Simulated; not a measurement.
A plane-wave DFT run (scalar-relativistic PAW potentials unless the input names others): input and command.

```yaml
crystal:
  lattice:
    - [5.3057653136, 0.0, 0.0]
    - [0.0, 5.3057653136, 0.0]
    - [0.0, 0.0, 5.3057653136]
  atoms:
    - { symbol: K, position: [0.0, 0.0, 0.0] }
    - { symbol: Ca, position: [0.5, 0.5, 0.5] }
    - { symbol: Cl, position: [0.0, 0.4800092897, 0.4800092897] }
    - { symbol: Cl, position: [0.5, 0.0, 0.5] }
    - { symbol: Cl, position: [0.5, 0.5, 0.0] }
basis:
  ecutwfc: 420
kpoints:
  mp_grid: { grid: [4, 3, 5] }
hamiltonian:
  xc: pbesol
scf:
  occupations: { method: gaussian, width: 0.05 }
  max_iter: 100
output:
  forces: true
  eigenvalues: true
  stress: true
```

```bash
dft run input.yaml --threads 1 --pin off --max-ram 2560MiB --backend cpu --events-out ev --progress --plain --runs-dir out
```

Abridged log:
```
Warning: crystal.symmetry: narrowed to the stabiliser of the k-point mesh — unitary ops 4 → 2; excluded 2 operations that carry a point of the 4×3×5 mesh (shift [0, 0, 0]) off the mesh (the run samples exactly the mesh kpoints.mp_grid names, as under crystal.symmetry.detect: false, and its converged state has the mesh's symmetry, not the crystal's; ε∞, the Born charges and the force constants of a linear response (`dielectric:` by the response, `phonons.method: dfpt`) are averaged over those of the crystal's operations that the state keeps within a tolerance, where `mesh_tensors`, `unaveraged_ ...
Basis set: ecut = 420 eV, 2945 PW (Γ), exchange–correlation on 72×72×72 points (8 copies of the dense FFT grid, shifted against one another)
Bands: 25, of which v1, the nominal top of the filled ones, is band 20 counted from 1 (19 counted from 0)
Symmetry: 2 space group operations
k-points: 24 of 60 (time reversal used)
SCF iter   1: F=—  HF=-6503.192142 eV  |F-HF|=—  |Δ(HF+E_count)|=         —  Δρ=3.15e-3  dr2=1.94e-2  ethr=1.77e-3  ⟨swp⟩=9.5  Hψ=3605  notcnv=0
SCF iter   2: F=—  HF=-6503.187006 eV  |F-HF|=—  |Δ(HF+E_count)|=   5.14e-3  Δρ=1.34e-3  dr2=3.23e-3  ethr=4.86e-5  ⟨swp⟩=2.1  Hψ=1076  notcnv=0  defer=4
SCF iter   3: F=—  HF=-6503.186392 eV  |F-HF|=—  |Δ(HF+E_count)|=   6.14e-4  Δρ=3.39e-4  dr2=9.82e-5  ethr=8.08e-6  ⟨swp⟩=2.0  Hψ=931  notcnv=0
automatic band count: iteration 3 solves 24 bands in place of 25: the levels show a gap, and the empty bands left out lie too high to hold charge; the band table lists the bands solved (type scf.n_extra_bands for more)
SCF iter   4: F=—  HF=-6503.186189 eV  |F-HF|=—  |Δ(HF+E_count)|=   2.03e-4  Δρ=1.08e-4  dr2=3.18e-5  ethr=2.45e-7  ⟨swp⟩=2.1  Hψ=1014  notcnv=0
SCF iter   5: F=—  HF=-6503.186185 eV  |F-HF|=—  |Δ(HF+E_count)|=   4.65e-6  Δρ=2.31e-5  dr2=1.34e-6  ethr=7.96e-8  ⟨swp⟩=2.0  Hψ=888  notcnv=0
SCF iter   6: F=-6503.186186 eV  HF=-6503.186186 eV  |F-HF|=5.89e-8  |Δ(HF+E_count)|=   1.27e-6  Δρ=5.30e-6  dr2=4.43e-8  ethr=2.50e-10  ⟨swp⟩=4.3  Hψ=3011  notcnv=0
SCF 1 converged in 6 iterations: F = -6503.186186 eV  dr2 = 4.43e-8
SCF converged after 6 iterations
Free energy (F): -6503.186186 eV
Harris-Foulkes:  -6503.186186 eV  (|F-HF|=5.89e-8)
Internal energy: -6503.186186 eV  (E = F + TS)
E sigma→0 (E₀):  -6503.186186 eV
Fermi energy:    3.787410 eV
--- Forces (eV/Å), atoms counted from 1 ---
  atom   1  K      0.00000000     0.02654598     0.02654276
  atom   2  Ca     0.00000000    -0.00041336    -0.00054832
  atom   3  Cl     0.00000000     0.03401354     0.03403909
  atom   4  Cl     0.00000000    -0.07829505     0.01821925
  atom   5  Cl     0.00000000     0.01816251    -0.07823808
--- Stress (GPa, compression-positive) ---
       -0.054485       0.000000       0.000000
        0.000000       0.021978      -0.008084
        0.000000      -0.008084       0.003839
  P = ⅓ Tr σ = -0.0096 GPa (-0.096 kbar)
```

One setting here is unusual or wrong in general: a mesh that breaks the symmetry (kpoints.mp_grid.grid: [4, 4, 4] → [4, 3, 5]). For this cell it did little harm to the result: the run converged in 6 SCF iterations (reference: 6) with an energy at zero smearing 0.24 meV/atom above the reference's, pressure -0.01 GPa, largest force 0.080 eV/Å, gap on the mesh 4.78 eV. The program drops the symmetry operations that the mesh breaks, which leaves more k-points to solve, 24 here. A reference run from the same start on usual settings converged with pressure -0.01 GPa, largest force 0.080 eV/Å, gap on the mesh 4.74 eV.

Time: 18 s on 1 thread of Intel(R) Xeon(R) Processor @ 2.50GHz (Skylake/Cascade Lake), on a shared host, peak memory 0.38 GiB.